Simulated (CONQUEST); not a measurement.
Runs of CONQUEST 1.3 on Pb. Symmetry: Fm-3m, No. 225, cubic system. Conventional cell: a = 4.950 Å, b = 4.950 Å, c = 4.950 Å, α = 90.00°, β = 90.00°, γ = 90.00°. Pb (site symmetry m-3m) is surrounded by 12 Pb at 3.50 Å. 

| task | level | potentials or basis | spin | fixed moment (μB) | cell | k mesh | smearing | other keys | gap on the mesh (eV) | pressure (GPa) | moment (μB) |
| --- | --- | --- | --- | --- | --- | --- | --- | --- | --- | --- | --- |
| density of states | PBEint | PseudoDojo NC PBEsol, DZ, grid cutoff 120 Ha | off | - | as given | 6 × 6 × 4 | fermi-dirac 0.1 eV | - | none | - | - |
| density of states | PBEsol | PseudoDojo NC PBEsol, DZ, grid cutoff 120 Ha | off | - | atoms of the box moved at random, drawn with an rms of 0.05 Å | 6 × 6 × 4 | fermi-dirac 0.1 eV | - | none | - | - |
| band structure | LDA | PseudoDojo NC LDA, DZP, grid cutoff 80 Ha | collinear, ferromagnetic start | 2 | as given | 6 × 6 × 4 | fermi-dirac 0.05 eV | - | - | - | 2.00 |
| single point | LDA | PseudoDojo NC LDA, DZP, grid cutoff 80 Ha | collinear, ferromagnetic start | 2 | as given | 6 × 6 × 4 | fermi-dirac 0.05 eV | - | - | (a) | 2.00 |
| single point | LDA-VWN | PseudoDojo NC LDA, DZ, grid cutoff 100 Ha | off | - | volume scaled by 1.15 | 6 × 6 × 5 | methfessel-paxton of order 1 0.1 eV | SC.MaxPulay = 12 | none | -5.0 | - |
| single point | LDA | PseudoDojo NC LDA, DZP, grid cutoff 100 Ha | collinear, ferrimagnetic start | - | edges of the box strained at random at fixed volume | 7 × 6 × 5 | fermi-dirac 0.027 eV | - | none | -0.8 | 0.00 |

**Question.** Fill in the values left out.

**Answer.** (a) 2.5.

Caveats: the basis of atomic orbitals isn't converged, which shifts pressures, moduli and gaps; the atomic basis is small (some runs); the total moment is fixed, so each spin has its own Fermi level (some runs); the potentials were made for another functional, which shifts forces and pressure (some runs); the run breaks the cell's symmetry a little (some runs); the box holds several primitive cells, so bands are folded and the points are those of the box's own zone (some runs).

A k mesh can miss the band edges, and the runs leave out spin-orbit coupling on Pb.

A gap of «none» marks a metal or a gap under the smearing width.

Runs at the PBE level aren't shown here.

Cost: 6 timed runs behind this took 3.2 to 43 s of wall time each (median 6.3 s), on one thread of AMD EPYC 9R45 (Zen 5). Among them: LDA band structure, 3.2 s; LDA-VWN single point, 6.7 s; LDA single point (2 runs), 25 to 43 s each. Launch command of the longest: `Conquest`. Each time covers all that its run computed. The hosts were shared with other jobs.
